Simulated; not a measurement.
Crystal: LaS.

```
CELL_PARAMETERS angstrom
0.00000 2.92700 2.92700
2.92700 0.00000 2.92700
2.92700 2.92700 0.00000
ATOMIC_POSITIONS crystal
La 0.00000 0.00000 0.00000
S 0.50000 0.50000 0.50000
```

```yaml
Program: an electronic-structure code
Task: relaxation of cell and atoms
Functional: LDA
Potentials_or_basis: all-electron LAPW, relativistic spinors
Basis_error_allowed: 0.001 eV/atom
k_mesh: 6 × 6 × 6
Occupations: fermi-dirac, width 0.02 eV
Spin: spin-orbit coupling, no magnetisation
```

At the start: volume 25.08 Å³/atom.

Where does the relaxation end?

Over 4 steps the energy falls by 14.1 meV/atom and the volume is 23.97 Å³/atom (-4.4 %); space group Fm-3m (No. 225, to 0.05 Å).

The path:
| step | energy change (eV) | largest force (eV/Å) | volume (Å³) |
| --- | --- | --- | --- |
| 1 | 0.0000 | 0.0000 | 50.15 |
| 2 | -0.0278 | 0.0000 | 48.17 |
| 3 | -0.0281 | 0.0000 | 47.94 |
| 4 | -0.0281 | 0.0000 | 47.94 |

Final structure:
```xyz
2
Lattice="0.0000 2.8834 2.8834 2.8834 0.0000 2.8834 2.8834 2.8834 0.0000" Properties=species:S:1:pos:R:3 pbc="T T T"
La    0.0000    0.0000    0.0000
S     2.8834    2.8834    2.8834
```

Caveat: the k mesh is thin for a metal, which can move the energy by tens of meV per atom.

Time and hardware: the LDA cell relaxation with spin-orbit coupling behind this (2 atoms in its input) took 25 s (wall time) on 2 threads of Intel Xeon 6975P-C (Granite Rapids), with a peak memory of 0.42 GiB. The host was shared with other jobs. The program was a development build.
